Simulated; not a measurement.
Crystal: Pb.

```xyz
2
Lattice="3.4800 0.0000 0.0000 -1.7400 3.0138 0.0000 0.0000 0.0000 5.5900" Properties=species:S:1:pos:R:3 pbc="T T T"
Pb    1.7400    1.0046    4.1925
Pb    0.0000    2.0092    1.3975
```

This isn't the form of Pb at room conditions, which is fcc.

Base run:

```yaml
Program: an electronic-structure code
Functional: LDA
Potentials_or_basis: all-electron LAPW, scalar-relativistic
Cutoff: 161 eV (chosen from the basis error)
Basis_error_allowed: 0.001 eV/atom
k_mesh: 9 × 9 × 5
Occupations: fermi-dirac, width 0.05 eV
Spin: no spin polarisation
```

Its results: pressure -0.6 GPa.

The run is repeated on the same cell with these changes: functional from LDA to r2SCAN. What comes out?

Pressure 2.9 GPa.

Of two timed runs behind this (inputs of 2 atoms), the shorter took 17 s of wall time and the longer 21 s, on one thread of Arm Neoverse V1. The hosts were shared with other jobs. The program was a development build.
